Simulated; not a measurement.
# TiAl: the effect of functional

TiAl:

```
CELL_PARAMETERS angstrom
3.22090 0.00000 0.00000
0.00000 3.22090 0.00000
0.00000 0.00000 3.22090
ATOMIC_POSITIONS crystal
Ti 0.00000 0.00000 0.00000
Al 0.50000 0.50000 0.50000
```

The cell comes from a database or a generator and needn't be the stable form of this composition.

The cell isn't the ideal one: volume scaled by 1.04.

Alike in all runs:

* Program: an electronic-structure code
* Task: single point
* Potentials or basis: all-electron LAPW, scalar-relativistic
* Basis error allowed: 0.001 eV/atom
* k mesh: 8 × 8 × 8
* Occupations: fermi-dirac, width 0.05 eV
* Spin: no spin polarisation

```csv
functional,cutoff,pressure (GPa)
LDA,199 eV (chosen from the basis error),?
PBEsol,198 eV (chosen from the basis error),-6.3
r2SCAN,198 eV (chosen from the basis error),-4.9
```

**Question.** What does the run with functional LDA give?

**Answer.** Pressure -9.5 GPa.

Wall times with 2 atoms in the input: LDA single point, 15 s; r2SCAN single point, 17 s; PBEsol single point, 19 s. They ran on one thread of Intel Xeon at 2.5 GHz (Skylake/Cascade Lake). Each time covers all that its run computed. The hosts were shared with other jobs. The program was a development build.
